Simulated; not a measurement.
Runs of the program on Ti2CN. The structure is trigonal, space group R-3m (No. 166). Conventional cell: a = 3.027 Å, b = 3.027 Å, c = 14.867 Å, α = 90.00°, β = 90.00°, γ = 120.00°. Ti (site symmetry 3m) has 3 C at 2.14 Å and 3 N at 2.15 Å as nearest neighbours. Around N (site symmetry -3m) lie 6 Ti at 2.15 Å. C (site symmetry -3m) has 6 Ti at 2.14 Å as nearest neighbours. The cell comes from a database or a generator and needn't be the stable form of this composition.

```csv
level,share of exact exchange,gap on the mesh (eV),pressure (GPa),largest force (eV/Å)
r2SCAN0 form with a typed share of exact exchange,0.35,none,-8.9,0.17
r2SCAN0 form with a typed share of exact exchange,0,none,-0.9,-
r2SCAN0 form with a typed share of exact exchange,0.15,none,-4.5,0.08
r2SCAN0 form with a typed share of exact exchange,0.1,none,-3.4,0.05
r2SCAN0,0.25,none,(c),0.12
r2SCAN0 form with a typed share of exact exchange,0.5,none,(b),(a)
```

Alike in all rows: task single point; potentials or basis built-in PAW; no spin polarisation; cell as given; k mesh 6 × 6 × 6; cutoff (eV) 500; smearing fermi-dirac 0.05 eV; the mesh is coarse, so values aren't converged.

Task: Estimate the missing entries.

Result: (a) 0.40; (b) -12.0; (c) -6.8.

Caveats: all runs use coarse meshes; the PAW data sets come from PBE, with cores solved anew for the run's functional, which leaves a small shift of forces and pressure; the thresholds are loose for stress (some runs).

A gap of «none» marks a metal or a gap under the smearing width.

Run times: 6 timed runs behind this (inputs of 4 atoms) took 1.2 to 44 s of wall time each (median 29 s), on 2 threads of AMD EPYC 9R45 (Zen 5). Among them: r2SCAN0 single point, 29 s. Launch command: `dft run input.yaml --threads 2 --pin off --max-ram 5632MiB --backend cpu --events-out ev --progress --plain --runs-dir out`. The hosts were shared, so the times are rough. The program was a development build.
